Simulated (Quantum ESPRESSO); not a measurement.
# TaRu (P4/mmm) in Quantum ESPRESSO: convergence with wavefunction cutoff

Aim: find how far wavefunction cutoff must go before the results for TaRu settle, at PBEsol. This setting moves, with any that are tied to it; all else stays.

Everything below comes from runs of Quantum ESPRESSO 7.5. Logs are shortened: lines on timing, memory, paths and dates and some standing lists are left out, and cuts for length are marked.

## (1) Starting point

It takes space group P4/mmm (No. 123, tetragonal). The conventional cell has a = 3.053 Å, b = 3.053 Å, c = 3.389 Å, α = 90.00°, β = 90.00°, γ = 90.00°. Around Ta (site symmetry 4/mmm) lie 8 Ru at 2.74 Å and 4 Ta at 3.05 Å. Around Ru (site symmetry 4/mmm) lie 8 Ta at 2.74 Å and 4 Ru at 3.05 Å.

## (2) With wavefunction cutoff 18 Ry

The input, pw.in:

```
&CONTROL
  calculation = 'scf'
  prefix = 'pwscf'
  outdir = './tmp'
  pseudo_dir = './pseudo'
  tprnfor = .true.
  tstress = .true.
  disk_io = 'nowf'
/
&SYSTEM
  ibrav = 0
  nat = 2
  ntyp = 2
  ecutwfc = 18
  ecutrho = 360
  nbnd = 22
  occupations = 'smearing'
  smearing = 'mp'
  degauss = 0.00734986
/
&ELECTRONS
  conv_thr = 4d-10
  electron_maxstep = 120
  mixing_beta = 0.5
/
ATOMIC_SPECIES
Ta   180.9479 ta_pbesol_v1.uspp.F.UPF
Ru   101.0700 ru_pbesol_v1.2.uspp.F.UPF
CELL_PARAMETERS angstrom
   3.0530000000    0.0000000000    0.0000000000
   0.0000000000    3.0530000000    0.0000000000
   0.0000000000    0.0000000000    3.3890000000
ATOMIC_POSITIONS crystal
Ta     0.5000000000    0.5000000000    0.5000000000
Ru     0.0000000000    0.0000000000    0.0000000000
K_POINTS automatic
9 9 8 0 0 0
```

Potentials or basis: GBRV 1.5 PBEsol.

Run with:

```
$ OMP_NUM_THREADS=1 pw.x -in pw.in > pw.out
```

pw.out:

```text
This program is part of the open-source Quantum ESPRESSO suite
     for quantum simulation of materials; please cite
         "P. Giannozzi et al., J. Phys.:Condens. Matter 21 395502 (2009);
         "P. Giannozzi et al., J. Phys.:Condens. Matter 29 465901 (2017);
         "P. Giannozzi et al., J. Chem. Phys. 152 154105 (2020);
     in publications or presentations arising from this work. More details at

     Message from routine setup:
     using ibrav=0 with symmetry is DISCOURAGED, use correct ibrav instead

     G-vector sticks info
     --------------------
     sticks:   dense  smooth     PW     G-vecs:    dense   smooth      PW
     Sum         949     185     69                24627     2193     479

     Using Slab Decomposition

     bravais-lattice index     =            0
     lattice parameter (alat)  =       5.7693  a.u.
     unit-cell volume          =     213.1679 (a.u.)^3
     number of atoms/cell      =            2
     number of atomic types    =            2
     number of electrons       =        29.00
     number of Kohn-Sham states=           22
     kinetic-energy cutoff     =      18.0000  Ry
     charge density cutoff     =     360.0000  Ry
     scf convergence threshold =      4.0E-10
     mixing beta               =       0.5000
     number of iterations used =            8  plain     mixing
     Exchange-correlation= SLA  PW   PSX  PSC
                           (   1   4  10   8   0   0   0)

     celldm(1)=   5.769334  celldm(2)=   0.000000  celldm(3)=   0.000000
     celldm(4)=   0.000000  celldm(5)=   0.000000  celldm(6)=   0.000000

     crystal axes: (cart. coord. in units of alat)
               a(1) = (   1.000000   0.000000   0.000000 )
               a(2) = (   0.000000   1.000000   0.000000 )
               a(3) = (   0.000000   0.000000   1.110056 )
[... 47 lines left out ...]

     number of k points=    75  Methfessel-Paxton smearing, width (Ry)=  0.0073
                       cart. coord. in units 2pi/alat
        k(    1) = (   0.0000000   0.0000000   0.0000000), wk =   0.0030864
        k(    2) = (   0.0000000   0.0000000   0.1126070), wk =   0.0061728
        k(    3) = (   0.0000000   0.0000000   0.2252139), wk =   0.0061728
        k(    4) = (   0.0000000   0.0000000   0.3378209), wk =   0.0061728
        k(    5) = (   0.0000000   0.0000000  -0.4504279), wk =   0.0030864
        k(    6) = (   0.0000000   0.1111111   0.0000000), wk =   0.0123457
[... 67 lines left out ...]
        k(   74) = (   0.4444444   0.4444444   0.3378209), wk =   0.0246914
        k(   75) = (   0.4444444   0.4444444  -0.4504279), wk =   0.0123457

     Dense  grid:    24627 G-vectors     FFT dimensions: (  36,  36,  40)

     Smooth grid:     2193 G-vectors     FFT dimensions: (  15,  15,  18)

     Initial potential from superposition of free atoms

     starting charge      27.9990, renormalised to      29.0000

     negative rho (up, down):  1.715E-01 0.000E+00
     Starting wfcs are   26 randomized atomic wfcs

     Self-consistent Calculation

     iteration #  1     ecut=    18.00 Ry     beta= 0.50
     Davidson diagonalization with overlap
     ethr =  1.00E-02,  avg # of iterations =  3.0

     negative rho (up, down):  1.672E-01 0.000E+00
[... 85 lines left out ...]
     iteration # 11     ecut=    18.00 Ry     beta= 0.50
     Davidson diagonalization with overlap
     ethr =  6.96E-11,  avg # of iterations =  1.0

     negative rho (up, down):  1.630E-01 0.000E+00

     End of self-consistent calculation

          k = 0.0000 0.0000 0.0000 (   269 PWs)   bands (ev):

   -54.0497 -47.3688 -22.7081 -22.5374 -22.5374 -13.3926 -13.2123 -13.2123
    12.7223  15.6057  16.0478  19.1947  19.1947  19.8596  22.2287  23.2326
    26.3167  26.5941  26.5941  28.1465  30.9874  30.9874
[... 441 lines left out ...]
   -54.0521 -47.3254 -22.9849 -22.8444 -22.7276 -13.6833 -13.6319 -13.4880
    17.6093  17.8663  18.0874  18.5675  18.8916  18.9190  21.1384  21.6840
    25.3360  26.4127  29.0330  29.4096  31.2870  31.6391

     the Fermi energy is    21.6661 ev

!    total energy              =    -334.83282811 Ry
     estimated scf accuracy    <          3.3E-11 Ry
     smearing contrib. (-TS)   =      -0.00014503 Ry
     internal energy E=F+TS    =    -334.83268309 Ry

     The total energy is F=E-TS. E is the sum of the following terms:
     one-electron contribution =     -53.84685883 Ry
     hartree contribution      =      44.03822115 Ry
     xc contribution           =     -67.35880879 Ry
     ewald contribution        =    -257.66523661 Ry

     convergence has been achieved in  11 iterations

     negative rho (up, down):  1.630E-01 0.000E+00

     Forces acting on atoms (cartesian axes, Ry/au):

     atom    1 type  1   force =     0.00000000    0.00000000    0.00000000
     atom    2 type  2   force =     0.00000000    0.00000000    0.00000000

     Total force =     0.000000     Total SCF correction =     0.000000

     Computing stress (Cartesian axis) and pressure

     negative rho (up, down):  1.630E-01 0.000E+00
          total   stress  (Ry/bohr**3)                   (kbar)     P=    -3502.56
  -0.02370843   0.00000000   0.00000000        -3487.63        0.00        0.00
   0.00000000  -0.02370843   0.00000000            0.00    -3487.63        0.00
   0.00000000   0.00000000  -0.02401285            0.00        0.00    -3532.41

=------------------------------------------------------------------------------=
   JOB DONE.
=------------------------------------------------------------------------------=
```

Run time: 15 s. Hardware: 1 thread of Arm Neoverse V1, shared host; peak memory 0.19 GiB.

Results:

* Free energy: -4555.6327 eV
* Pressure: -350.3 GPa
* Band gap on the k mesh: none (metal or under the smearing width)

## (3) With wavefunction cutoff 22 Ry

Changes to pw.in since step 2:

```diff
@@ -13,3 +13,3 @@
   ntyp = 2
-  ecutwfc = 18
+  ecutwfc = 22
   ecutrho = 360
```

Potentials or basis: GBRV 1.5 PBEsol.

Run with:

```
$ OMP_NUM_THREADS=1 pw.x -in pw.in > pw.out
```

It took 20 s on 1 thread of Arm Neoverse V1, shared host; peak memory 0.19 GiB.

What came out:

* Free energy: -4568.1257 eV
* Pressure: -116.3 GPa
* Band gap on the k mesh: none (metal or under the smearing width)

## (4) With wavefunction cutoff 27 Ry

Changes to pw.in since step 3:

```diff
@@ -13,3 +13,3 @@
   ntyp = 2
-  ecutwfc = 22
+  ecutwfc = 27
   ecutrho = 360
```

Run with:

```
$ OMP_NUM_THREADS=1 pw.x -in pw.in > pw.out
```

Run time: 18 s. Hardware: 1 thread of Arm Neoverse V1, shared host; peak memory 0.2 GiB.

Results:

```
Free energy            : -4571.4766 eV
Pressure               : -25.2 GPa
Band gap on the k mesh : none (metal or under the smearing width)
```

## (5) With wavefunction cutoff 31 Ry

Changes to pw.in since step 4:

```diff
@@ -13,3 +13,3 @@
   ntyp = 2
-  ecutwfc = 27
+  ecutwfc = 31
   ecutrho = 360
```

Run with:

```
$ OMP_NUM_THREADS=1 pw.x -in pw.in > pw.out
```

It took 24 s on 1 thread of Arm Neoverse V1, shared host; peak memory 0.2 GiB.

Results:

```
Free energy            : -4571.8967 eV
Pressure               : -9.7 GPa
Band gap on the k mesh : none (metal or under the smearing width)
```

## (6) With wavefunction cutoff 36 Ry

Changes to pw.in since step 5:

```diff
@@ -13,3 +13,3 @@
   ntyp = 2
-  ecutwfc = 31
+  ecutwfc = 36
   ecutrho = 360
```

Potentials or basis: GBRV 1.5 PBEsol.

Run with:

```
$ OMP_NUM_THREADS=1 pw.x -in pw.in > pw.out
```

It took 24 s on 1 thread of Arm Neoverse V1, shared host; peak memory 0.2 GiB.

Results (log left out):

- Free energy: -4572.0093 eV
- Pressure: -6.7 GPa
- Band gap on the k mesh: none (metal or under the smearing width)

## (7) With wavefunction cutoff 40 Ry

Changes to pw.in since step 6:

```diff
@@ -13,3 +13,3 @@
   ntyp = 2
-  ecutwfc = 36
+  ecutwfc = 40
   ecutrho = 360
```

Run with:

```
$ OMP_NUM_THREADS=1 pw.x -in pw.in > pw.out
```

Run time: 28 s. Hardware: 1 thread of Arm Neoverse V1, shared host; peak memory 0.21 GiB.

Results (log left out):

```yaml
Free_energy: -4572.0499 eV
Pressure: -6.4 GPa
Band_gap_on_the_k_mesh: none (metal or under the smearing width)
```

## (8) With wavefunction cutoff 45 Ry

Changes to pw.in since step 7:

```diff
@@ -13,3 +13,3 @@
   ntyp = 2
-  ecutwfc = 40
+  ecutwfc = 45
   ecutrho = 360
```

Run with:

```
$ OMP_NUM_THREADS=1 pw.x -in pw.in > pw.out
```

Wall time 30 s (1 thread of Arm Neoverse V1, shared host); peak memory 0.21 GiB.

It converged, with:

```yaml
Free_energy: -4572.0799 eV
Pressure: -5.9 GPa
Band_gap_on_the_k_mesh: none (metal or under the smearing width)
```

## (9) With wavefunction cutoff 54 Ry

Changes to pw.in since step 8:

```diff
@@ -13,4 +13,4 @@
   ntyp = 2
-  ecutwfc = 45
-  ecutrho = 360
+  ecutwfc = 54
+  ecutrho = 432
   nbnd = 22
```

Potentials or basis: GBRV 1.5 PBEsol.

Run with:

```
$ OMP_NUM_THREADS=1 pw.x -in pw.in > pw.out
```

It took 44 s on 1 thread of Arm Neoverse V1, shared host; peak memory 0.27 GiB.

The run converged. Its results:

- Free energy: -4572.0945 eV
- Pressure: -5.3 GPa
- Band gap on the k mesh: none (metal or under the smearing width)

## (10) With wavefunction cutoff 68 Ry

Changes to pw.in since step 9:

```diff
@@ -13,4 +13,4 @@
   ntyp = 2
-  ecutwfc = 54
-  ecutrho = 432
+  ecutwfc = 68
+  ecutrho = 544
   nbnd = 22
```

Run with:

```
$ OMP_NUM_THREADS=1 pw.x -in pw.in > pw.out
```

It took 56 s on 1 thread of Arm Neoverse V1, shared host; peak memory 0.37 GiB.

The run converged. Its results:

| Item | Value |
| --- | --- |
| Free energy | -4572.0985 eV |
| Pressure | -5.4 GPa |
| Band gap on the k mesh | none (metal or under the smearing width) |

## (11) Summary

| wavefunction cutoff | energy less the tightest run, at zero smearing (meV/atom) | pressure (GPa) | SCF cycles | CPU time (s) | peak memory (GiB) |
| --- | --- | --- | --- | --- | --- |
| 18 Ry | 8233.05 | -350.26 | 11 | 15 | 0.19 |
| 22 Ry | 1986.44 | -116.32 | 11 | 19 | 0.19 |
| 27 Ry | 310.98 | -25.20 | 10 | 18 | 0.2 |
| 31 Ry | 100.91 | -9.69 | 10 | 24 | 0.2 |
| 36 Ry | 44.60 | -6.73 | 9 | 24 | 0.2 |
| 40 Ry | 24.31 | -6.37 | 10 | 28 | 0.21 |
| 45 Ry | 9.31 | -5.88 | 10 | 30 | 0.21 |
| 54 Ry | 2.04 | -5.35 | 10 | 44 | 0.27 |
| 68 Ry | 0.00 | -5.37 | 10 | 56 | 0.37 |

Against the tightest run, the pressure stays within 0.1 GPa from 54 Ry on. Not settled before the last step: the energy (to 1 meV/atom). The tightest run that finished is the yardstick and may itself not be fully converged.
